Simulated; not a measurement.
# SiO2 (Ama2): a series of runs

The runs below take SiO2 through relaxation of cell and atoms, with PBEsol, PBEsol+D3(BJ), PBEsol+D3(BJ)-ATM, PBEsol+D4.

Program: an electronic-structure code. These are calculated values, not measurements. Logs are shortened: lines on timing, memory, paths and dates and some standing lists are left out, and cuts for length are marked.

## Step 1: Starting point

Symmetry: Ama2, No. 40, orthorhombic system. Conventional cell: a = 8.277 Å, b = 8.809 Å, c = 4.962 Å, α = 90.00°, β = 90.00°, γ = 90.00°. Si (site symmetry 1) is surrounded by 4 O at 1.61 Å. O (site symmetry 1) has 2 Si at 1.61 Å as nearest neighbours. O (site symmetry 2) has 2 Si at 1.61 Å as nearest neighbours. Around O (site symmetry m) lie 2 Si at 1.61 Å.

The cell comes from a database or a generator and needn't be the stable form of this composition.

## Step 2: Relaxation of cell and atoms, PBEsol

Input file input.yaml:

```yaml
crystal:
  lattice:
    - [8.27706003, 0.0, 0.0]
    - [0.0, 4.40433797, 2.4810154021]
    - [0.0, -4.40433797, 2.4810154021]
  atoms:
    - { symbol: Si, position: [0.06267094, 0.65976343, 0.33132652] }
    - { symbol: Si, position: [0.56267094, 0.33132652, 0.65976343] }
    - { symbol: Si, position: [0.43732906, 0.65976343, 0.33132652] }
    - { symbol: Si, position: [0.93732906, 0.33132652, 0.65976343] }
    - { symbol: O, position: [0.95668027, 0.96807212, 0.53467447] }
    - { symbol: O, position: [0.5, 0.39658322, 0.39658322] }
    - { symbol: O, position: [0.04331973, 0.53467447, 0.96807212] }
    - { symbol: O, position: [0.75, 0.42638748, 0.73876801] }
    - { symbol: O, position: [0.45668027, 0.53467447, 0.96807212] }
    - { symbol: O, position: [0.25, 0.73876801, 0.42638748] }
    - { symbol: O, position: [0.54331973, 0.96807212, 0.53467447] }
    - { symbol: O, position: [0.0, 0.39658322, 0.39658322] }
hamiltonian:
  xc: pbesol
  pseudopotentials: { kind: paw }
kpoints:
  mp_grid: { grid: [4, 6, 6] }
scf:
  occupations: { method: fermi_dirac, width: 0.05 }
output:
  forces: true
  stress: true
  eigenvalues: true
relax:
  f_tol: 0.01
  max_steps: 40
  cell: { stress_tol: 0.05 }
```

Potentials or basis: built-in PAW.

Launch:

```console
$ dft run input.yaml --threads 4 --pin off --max-ram 11264MiB --backend cpu --events-out ev --progress --plain --runs-dir out
```

The log of the run:

```text
Warning: RAYON_NUM_THREADS=4 ignored (pool sized by the plan → 4); use --threads N
Engine: dft, aarch64-unknown-linux-gnu
Pseudopotentials: kind: paw
Pseudopotential: Si, paw, valence charge 4, recommended cutoff 420 eV (normal), Si.paw
Pseudopotential: O, paw, valence charge 6, recommended cutoff 420 eV (normal), O.paw
Functional definition: PBEsol
  exchange = pbesol_x
  correlation = pbesol_c
Crystal: 12 atoms, lattice volume = 180.891 Å³
Basis set: ecut = 420 eV, 3541 PW (Γ), exchange–correlation on 120×72×72 points (8 copies of the dense FFT grid, shifted against one another)
Bands: 44, of which v1, the nominal top of the filled ones, is band 32 counted from 1 (31 counted from 0)
Symmetry: 4 space group operations
Space group: Ama2 (ITA 40), of the structure as read, at distance tolerance 5.7e-5 Å
k-points: 39 of 144 (time reversal used)
Non-local potential: Si, projectors of the file, l = 0: 2, l = 1: 2, l = 2: 2
Non-local potential: O, projectors of the file, l = 0: 2, l = 1: 2, l = 2: 1
PAW form: soft (Blöchl's): semilocal exchange-correlation on the pseudo side does not see the compensation charge
PAW frozen core: Si, regenerated for the run's functional, and the local potential with it (the file was generated under x = pbe(κ = 0.804, μ = 0.2195149727645171), c = pbe(β = 0.06672455060314922))
PAW frozen core: O, regenerated for the run's functional, and the local potential with it (the file was generated under x = pbe(κ = 0.804, μ = 0.2195149727645171), c = pbe(β = 0.06672455060314922))
PAW one-centre angular grid: Si, 110 points (default); XC on 64 Gauss nodes
PAW one-centre angular grid: O, 110 points (default); XC on 64 Gauss nodes
Initial density: superposition of atomic densities (neutral atoms: chi_scale 0, normalization atom), corrected by the library's trained network
Initial wavefunctions: pseudopotential atomic-orbital guess
Functional: x = pbesol(κ = 0.804, μ = 0.12345679012345678), c = pbesol(β = 0.046)
SCF iter   1: F=—  HF=-6986.496539 eV  |F-HF|=—  |Δ(HF+E_count)|=         —  Δρ=1.03e-2  dr2=1.44e-1  ethr=1.77e-3  ⟨swp⟩=7.2  Hψ=9245  notcnv=0  defer=50
preconditioner: auto → Resta (q_TF=auto, 2.294 Å⁻¹)  ε∞=2.8  [insulator: Δε(μ)=5.652 eV  Ē_g=16.510 eV  σ=0.050 eV  W_gap=1.00  n_scr=36 (ndim 8)  ℏωp=22.1 eV  f_vac=0.257  D(μ)=0.00/eV (n_scr^D=0)  ε∞_Penn≈2.8]
SCF iter   2: F=—  HF=-6986.457648 eV  |F-HF|=—  |Δ(HF+E_count)|=   3.89e-2  Δρ=1.46e-3  dr2=1.22e-3  ethr=2.24e-4  ⟨swp⟩=2.5  Hψ=3297  notcnv=0  defer=188
SCF iter   3: F=—  HF=-6986.458250 eV  |F-HF|=—  |Δ(HF+E_count)|=   6.02e-4  Δρ=5.83e-4  dr2=2.76e-4  ethr=1.90e-6  ⟨swp⟩=2.0  Hψ=2469  notcnv=0  defer=188
SCF iter   4: F=—  HF=-6986.458662 eV  |F-HF|=—  |Δ(HF+E_count)|=   4.12e-4  Δρ=7.68e-5  dr2=1.06e-5  ethr=4.31e-7  ⟨swp⟩=2.8  Hψ=2795  notcnv=0  defer=188
SCF iter   5: F=—  HF=-6986.458686 eV  |F-HF|=—  |Δ(HF+E_count)|=   2.33e-5  Δρ=3.65e-5  dr2=1.88e-6  ethr=1.65e-8  ⟨swp⟩=2.0  Hψ=2611  notcnv=0  defer=188
SCF iter   6: F=—  HF=-6986.458686 eV  |F-HF|=—  |Δ(HF+E_count)|=   8.34e-7  Δρ=9.61e-6  dr2=1.50e-7  ethr=2.94e-9  ⟨swp⟩=2.0  Hψ=2490  notcnv=0  defer=188
SCF iter   7: F=-6986.458687 eV  HF=-6986.458687 eV  |F-HF|=2.35e-8  |Δ(HF+E_count)|=   2.28e-7  Δρ=2.09e-6  dr2=1.10e-8  ethr=1.56e-10  ⟨swp⟩=12.4  Hψ=8273  notcnv=0
SCF 1 converged in 7 iterations: F = -6986.458687 eV  dr2 = 1.10e-8
relax step   1: F+E_penalty+E_count = -6986.45868674 eV  Δ(F+E_penalty+E_count) = +0.000e0 eV  max|allowed force component| = 1.432e-1 eV/Å  Δτ_max = 0.0000 Å  P = +2.249 GPa  Ω = 180.891 Å³  (7 SCF iters, dr2 threshold 1.00e-7 eV, accepted)
Crystal: 12 atoms, lattice volume = 182.161 Å³
Basis set: ecut = 420 eV, 3569 PW (Γ), exchange–correlation on 120×72×72 points (8 copies of the dense FFT grid, shifted against one another)
Initial density: handed on by an earlier stage of this run
Initial wavefunctions: those handed on with the density
iter 1 solved again at ethr=5.78e-6 eV; its pass at ethr=3.10e-3 eV (dr2=3.70e-3 eV) is discarded
SCF iter   1: F=—  HF=-6986.467979 eV  |F-HF|=—  |Δ(HF+E_count)|=         —  Δρ=1.38e-3  dr2=3.15e-3  ethr=5.78e-6  ⟨swp⟩=3.1  Hψ=7070  notcnv=0
preconditioner: auto → Resta (q_TF=auto, 2.292 Å⁻¹)  ε∞=2.8  [insulator: Δε(μ)=5.729 eV  Ē_g=16.534 eV  σ=0.050 eV  W_gap=1.00  n_scr=36 (ndim 8)  ℏωp=22.0 eV  f_vac=0.258  D(μ)=0.00/eV (n_scr^D=0)  ε∞_Penn≈2.8]
SCF iter   2: F=—  HF=-6986.467017 eV  |F-HF|=—  |Δ(HF+E_count)|=   9.61e-4  Δρ=4.53e-4  dr2=3.00e-4  ethr=4.92e-6  ⟨swp⟩=2.0  Hψ=2652  notcnv=0
SCF iter   3: F=—  HF=-6986.466954 eV  |F-HF|=—  |Δ(HF+E_count)|=   6.30e-5  Δρ=2.00e-4  dr2=9.10e-5  ethr=4.68e-7  ⟨swp⟩=1.3  Hψ=1929  notcnv=0
SCF iter   4: F=—  HF=-6986.466942 eV  |F-HF|=—  |Δ(HF+E_count)|=   1.21e-5  Δρ=3.55e-5  dr2=2.72e-6  ethr=1.42e-7  ⟨swp⟩=2.8  Hψ=3036  notcnv=0
SCF iter   5: F=-6986.466946 eV  HF=-6986.466946 eV  |F-HF|=1.16e-7  |Δ(HF+E_count)|=   3.56e-6  Δρ=1.15e-5  dr2=1.99e-7  ethr=1.87e-9  ⟨swp⟩=9.0  Hψ=8458  notcnv=0
SCF 2 converged in 5 iterations: F = -6986.466946 eV  dr2 = 1.99e-7
relax step   2: F+E_penalty+E_count = -6986.46694582 eV  Δ(F+E_penalty+E_count) = -8.259e-3 eV  max|allowed force component| = 7.499e-2 eV/Å  Δτ_max = 0.0023 Å  P = +1.158 GPa  Ω = 182.161 Å³  energy of the carried Pulay correction = -4.320e-3 eV  (5 SCF iters, dr2 threshold 1.20e-6 eV, accepted)
Crystal: 12 atoms, lattice volume = 183.555 Å³
Basis set: ecut = 420 eV, 3609 PW (Γ), exchange–correlation on 120×72×72 points (8 copies of the dense FFT grid, shifted against one another)
[... 47 lines left out ...]
preconditioner: auto → Resta (q_TF=auto, 2.288 Å⁻¹)  ε∞=2.8  [insulator: Δε(μ)=5.699 eV  Ē_g=16.479 eV  σ=0.050 eV  W_gap=1.00  n_scr=36 (ndim 8)  ℏωp=21.9 eV  f_vac=0.259  D(μ)=0.00/eV (n_scr^D=0)  ε∞_Penn≈2.8]
SCF iter   2: F=—  HF=-6986.477347 eV  |F-HF|=—  |Δ(HF+E_count)|=   1.95e-4  Δρ=2.39e-5  dr2=5.29e-8  ethr=3.59e-10  ⟨swp⟩=2.9  Hψ=3161  notcnv=0
SCF iter   3: F=—  HF=-6986.477410 eV  |F-HF|=—  |Δ(HF+E_count)|=   6.31e-5  Δρ=6.52e-6  dr2=9.38e-9  ethr=8.27e-11  ⟨swp⟩=2.0  Hψ=2838  notcnv=0
SCF iter   4: F=—  HF=-6986.477415 eV  |F-HF|=—  |Δ(HF+E_count)|=   4.30e-6  Δρ=5.11e-7  dr2=1.94e-10  ethr=1.47e-11  ⟨swp⟩=2.0  Hψ=2665  notcnv=0
SCF iter   5: F=-6986.477415 eV  HF=-6986.477415 eV  |F-HF|=7.33e-10  |Δ(HF+E_count)|=   8.55e-9  Δρ=1.63e-7  dr2=3.84e-11  ethr=1.00e-12  ⟨swp⟩=6.7  Hψ=6615  notcnv=0
SCF 7 converged in 5 iterations: F = -6986.477415 eV  dr2 = 3.84e-11
relax step   7: F+E_penalty+E_count = -6986.47741474 eV  Δ(F+E_penalty+E_count) = -1.710e-3 eV  max|allowed force component| = 1.457e-3 eV/Å  Δτ_max = 0.0000 Å  P = +0.023 GPa  Ω = 184.095 Å³  stress off target by 3.19e-2 GPa  SCF on the basis re-selected at this cell (its energy is not comparable with the rows above)  (5 SCF iters)
basis re-selected at this cell: Δ(F+E_penalty+E_count) = -1.710e-3 eV, ΔP = +0.008 GPa vs the last step (what re-selecting the basis moved, of the pressure what is left beyond the Pulay correction that the steps carried, after the strain that the cell walked since its last selection, with what the two solves' SCF thresholds leave and, on support functions, any second-order correction that the steps lacked; it is no measure of the basis error at this ecutwfc). This SCF's stress stands 3.19e-2 GPa from its target on what of the cell is left free (relax.cell.stress_tol is 5.00e-2 GPa) and its largest allowed force component is 1.46e-3 eV/Å (relax.f_tol is 1.00e-2 eV/Å): within both
SCF converged after 5 iterations
Free energy (F): -6986.477415 eV
Harris-Foulkes:  -6986.477415 eV  (|F-HF|=7.33e-10)
Internal energy: -6986.477415 eV  (E = F + TS)
E sigma→0 (E₀):  -6986.477415 eV
Fermi energy:    3.544472 eV
--- Per-component energies (eV) ---
  E_band       = -392.472473
  E_kinetic    = 1603.301105
  E_local      = -4770.966337  (includes V_loc(G=0)·N_el)
  E_nonlocal   = 483.957566
  E_hartree    = 1768.983528
  E_xc         = -805.559188
  E_vxc        = -940.423422  (∫ρ·V_xc dr)
  E_paw        = -3223.803340  (= ΣΔE_a)
  E_vpaw       = -306.329450  (= ΣTr[D̂ρ^β])
  E_aug_tail   = 0.020800  (compensation charges beyond the density's cutoff)
  E_ewald      = -2042.820095
  E_core_change = 0.408546  (= ΣΔE_core)
  E_smearing   = -0.000000  (= −TS)
  E_closure    = -0.000000  (closes the sum)
  Σ components = -6986.477415   (vs F -6986.477415, Δ=0.00e0)
--- Forces (eV/Å), atoms counted from 1 ---
  atom   1  Si     0.00145745    -0.00013707     0.00097600
  atom   2  Si     0.00145745     0.00013707     0.00097600
  atom   3  Si    -0.00145745    -0.00013707     0.00097600
  atom   4  Si    -0.00145745     0.00013707     0.00097600
  atom   5  O      0.00049036    -0.00031562    -0.00033157
  atom   6  O      0.00000000     0.00000000     0.00006607
  atom   7  O     -0.00049036     0.00031562    -0.00033157
  atom   8  O      0.00000000    -0.00004448    -0.00135552
  atom   9  O      0.00049036     0.00031562    -0.00033157
  atom  10  O     -0.00000000     0.00004448    -0.00135552
  atom  11  O     -0.00049036    -0.00031562    -0.00033157
  atom  12  O      0.00000000     0.00000000     0.00006607
  max |Σ_I F_I| component: 1.18e-6 eV/Å
--- Stress (GPa, compression-positive) ---
        0.017570      -0.000000       0.000000
       -0.000000       0.019333      -0.000000
        0.000000      -0.000000       0.031864
  P = ⅓ Tr σ = 0.0229 GPa (0.229 kbar)
--- Band table (eV; the first three rows and the last of 39) ---
  k-point 0: bands = ["-18.5471", "-18.1135", "-17.1274", "-16.4930", "-16.4874", "-16.4575", "-16.4322", "-16.4297", "-8.7379", "-7.6872", "-5.5322", "-5.0431", "-4.9328", "-4.8323", "-4.6734", "-4.5208", "-2.3136", "-2.1085", "-1.6938", "-1.5850", "-1.3290", "-1.1194", "-1.0910", "-1.0465", "-1.0398", "-0.9905", "-0.1933", "-0.0895", "-0.0558", "0.2976", "0.5258", "0.6300", "6.3293", "8.5420", "9.3244", "9.5422", "9.6761", "10.5389", "10.7551", "10.8939", "11.1351", "11.3286", "12.0851", "12.2216"]
  k-point 1: bands = ["-18.4737", "-18.0342", "-17.2201", "-16.5775", "-16.4984", "-16.4919", "-16.4433", "-16.4389", "-8.5451", "-7.5044", "-5.7892", "-5.1184", "-4.8937", "-4.7958", "-4.5639", "-4.4215", "-2.3469", "-2.1374", "-1.7073", "-1.6382", "-1.3640", "-1.3149", "-1.1597", "-1.0397", "-0.9797", "-0.8402", "-0.3904", "-0.1005", "-0.0532", "0.2920", "0.4394", "0.5925", "6.7039", "8.8432", "9.4282", "9.6161", "9.8145", "10.5002", "10.5192", "10.6652", "11.3809", "11.5089", "12.0580", "12.0619"]
  k-point 2: bands = ["-18.2781", "-17.8217", "-17.4606", "-16.8786", "-16.5043", "-16.4978", "-16.4573", "-16.4545", "-8.0674", "-7.0598", "-6.3168", "-5.3811", "-4.7924", "-4.6805", "-4.3731", "-4.2798", "-2.4152", "-2.1794", "-1.8445", "-1.7893", "-1.6889", "-1.2891", "-1.2504", "-0.9758", "-0.8286", "-0.7158", "-0.5461", "-0.2118", "-0.0743", "0.2189", "0.2297", "0.5181", "7.6219", "9.4922", "9.6090", "9.7741", "10.0037", "10.2555", "10.5197", "10.6264", "11.1128", "11.3086", "11.8326", "11.9284"]
  k-point 38: bands = ["-17.9691", "-17.9691", "-17.2775", "-17.2775", "-16.4947", "-16.4947", "-16.4894", "-16.4894", "-7.4027", "-7.4027", "-5.7893", "-5.7893", "-4.5683", "-4.5683", "-4.4605", "-4.4605", "-2.1899", "-2.1899", "-1.7189", "-1.7189", "-1.6848", "-1.6848", "-1.2933", "-1.2933", "-1.0624", "-1.0624", "-0.4154", "-0.4154", "0.0815", "0.0815", "0.3390", "0.3390", "8.8878", "8.8878", "9.4059", "9.4059", "10.2172", "10.2172", "10.9196", "10.9196", "11.2515", "11.2515", "12.0031", "12.0031"]
--- Relaxed structure (5 steps of the walk, 5 accepted, 2 SCFs on fresh bases) ---
  F+E_penalty+E_count = -6986.47741474 eV   max|allowed force component| = 1.457e-3 eV/Å   (the final SCF, on the basis selected at the relaxed cell)
  cell:  # Å, volume = 184.0951 Å³
    - [8.328508722033693, 7.046679725972975e-35, 4.932675808181083e-34]
    - [1.8535132650978889e-34, 4.415939267867777, 2.502775415662796]
    - [1.1035861420120856e-34, -4.415939267867777, 2.502775415662796]
  atoms:
    - { symbol: Si, position: [0.06264584465596873, 0.6601217656887897, 0.3308341757541213] }
    - { symbol: Si, position: [0.5626458446559687, 0.3308341757541213, 0.6601217656887897] }
    - { symbol: Si, position: [0.43735415534403127, 0.6601217656887897, 0.3308341757541213] }
    - { symbol: Si, position: [0.9373541553440312, 0.3308341757541213, 0.6601217656887897] }
    - { symbol: O, position: [0.9580956331823636, 0.9685575156304455, 0.535889997463452] }
    - { symbol: O, position: [0.5, 0.39773339838423455, 0.39773339838423455] }
    - { symbol: O, position: [0.041904366817636235, 0.535889997463452, 0.9685575156304455] }
    - { symbol: O, position: [0.7499999999999999, 0.42225955681545546, 0.7374617473424596] }
    - { symbol: O, position: [0.4580956331823638, 0.535889997463452, 0.9685575156304455] }
    - { symbol: O, position: [0.25, 0.7374617473424596, 0.42225955681545546] }
    - { symbol: O, position: [0.5419043668176363, 0.9685575156304455, 0.535889997463452] }
    - { symbol: O, position: [2.1831466900804557e-21, 0.39773339838423455, 0.39773339838423455] }
```

Run time: 47 s. Hardware: 4 threads of Arm Neoverse V2, shared host; peak memory 0.61 GiB.

What came out:

- Free energy: -6986.4774 eV
- Relaxed volume: 15.34 Å³/atom
- Relaxed cell: a = 8.329 Å, b = 5.076 Å, c = 5.076 Å, α = 120.91°, β = 90.00°, γ = 90.00°
- Space group after relaxing (to 0.05 Å): Ama2 (No. 40)
- Energy gained by relaxing: 1.6 meV/atom
- Ionic steps: 7
- Pressure after relaxing: 0.0 GPa
- Band gap on the k mesh: 5.70 eV, direct

Step by step:
| step | energy change (eV) | largest force (eV/Å) | volume (Å³) |
| --- | --- | --- | --- |
| 1 | 0.0000 | 0.1475 | 180.89 |
| 2 | -0.0083 | 0.0777 | 182.16 |
| 3 | -0.0084 | 0.0234 | 183.56 |
| 4 | -0.0085 | 0.0049 | 183.59 |
| 5 | -0.0185 | 0.0048 | 183.59 |
| 6 | -0.0170 | 0.0017 | 184.10 |
| 7 | -0.0187 | 0.0018 | 184.10 |

Final structure:
```
CELL_PARAMETERS angstrom
8.32851 0.00000 0.00000
0.00000 4.41594 2.50278
0.00000 -4.41594 2.50278
ATOMIC_POSITIONS crystal
Si 0.06265 0.66012 0.33083
Si 0.56265 0.33083 0.66012
Si 0.43735 0.66012 0.33083
Si 0.93735 0.33083 0.66012
O 0.95810 0.96856 0.53589
O 0.50000 0.39773 0.39773
O 0.04190 0.53589 0.96856
O 0.75000 0.42226 0.73746
O 0.45810 0.53589 0.96856
O 0.25000 0.73746 0.42226
O 0.54190 0.96856 0.53589
O 0.00000 0.39773 0.39773
```

Caveat: the plane-wave basis is chosen anew once the cell has moved, so the energies of steps on either side of that aren't comparable; the pressure holds a Pulay correction of +0.5 GPa for the finite cutoff; the PAW data sets come from PBE, with cores solved anew for the run's functional, which leaves a small shift of forces and pressure.

(Continued in part 2 of 3.)
